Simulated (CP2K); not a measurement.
Runs of CP2K 2026.2 on Al. It takes space group Fm-3m (No. 225, cubic). Conventional cell: a = 4.050 Å, b = 4.050 Å, c = 4.050 Å, α = 90.00°, β = 90.00°, γ = 90.00°. Al (site symmetry m-3m) is surrounded by 12 Al at 2.86 Å. 

```tsv
task	potentials or basis	cell	k mesh	k points reduced by the point group	basis sets	hirshfeld SHAPE_FUNCTION	VORONOI_RADII	EXTRAPOLATION	gap on the mesh (eV)	pressure (GPa)
atomic charges	POTENTIAL_UZH Al GTH-PBE-q3; TZVP-MOLOPT-PBE-GTH basis	strain_c = 0.02	11 × 11 × 11	yes	Al TZVP-MOLOPT-PBE-GTH-q3	GAUSSIAN	UNITY	-	none	(b)
atomic charges	POTENTIAL_UZH Al GTH-PBE-q3; TZVP-MOLOPT-PBE-GTH basis	strain_c = 0	11 × 11 × 11	yes	Al TZVP-MOLOPT-PBE-GTH-q3	GAUSSIAN	UNITY	-	none	-0.7
atomic charges	POTENTIAL_UZH Al GTH-PBE-q3; TZVP-MOLOPT-PBE-GTH basis	strain_c = -0.02	11 × 11 × 11	yes	Al TZVP-MOLOPT-PBE-GTH-q3	GAUSSIAN	UNITY	-	none	1.0
atomic charges	POTENTIAL_UZH Al GTH-PBE-q3; TZVP-MOLOPT-PBE-GTH basis	strain_c = -0.04	11 × 11 × 11	yes	Al TZVP-MOLOPT-PBE-GTH-q3	GAUSSIAN	UNITY	-	none	(a)
relaxation of cell and atoms	POTENTIAL_UZH Al GTH-PBE-q3; DZVP-MOLOPT-PBE-GTH basis	relaxed	9 × 9 × 9	-	Al DZVP-MOLOPT-PBE-GTH-q3	-	-	USE_PREV_P	none	0.0
atomic charges	POTENTIAL_UZH Al GTH-PBE-q3; TZVP-MOLOPT-PBE-GTH basis	strain_c = 0.06	11 × 11 × 11	yes	Al TZVP-MOLOPT-PBE-GTH-q3	GAUSSIAN	UNITY	-	none	-4.2
relaxation of cell and atoms	POTENTIAL_UZH Al GTH-PBE-q3; DZVP-MOLOPT-PBE-GTH basis	relaxed to 5 GPa	9 × 9 × 9	-	Al DZVP-MOLOPT-PBE-GTH-q3	-	-	USE_PREV_P	none	5.0
atomic charges	POTENTIAL_UZH Al GTH-PBE-q3; TZVP-MOLOPT-PBE-GTH basis	strain_c = 0.04	11 × 11 × 11	yes	Al TZVP-MOLOPT-PBE-GTH-q3	GAUSSIAN	UNITY	-	none	-3.3
```

Alike in all rows: level PBE; no spin polarisation; smearing fermi-dirac 0.05 eV.

Estimate the missing entries.

(a) 2.8; (b) -2.1.

Caveats: the basis of atomic orbitals isn't converged, which shifts pressures, moduli and gaps; the run breaks the cell's symmetry a little (some runs).

A gap of «none» marks a metal or a gap under the smearing width.

Timing: 8 timed runs behind this needed 40 to 98 s of wall time each (median 43 s), on one thread of Arm Neoverse V1. Launch command of the longest: `OMP_NUM_THREADS=1 cp2k.psmp -i al_vcrelax.inp -o al_vcrelax.out`. The hosts were shared with other jobs.
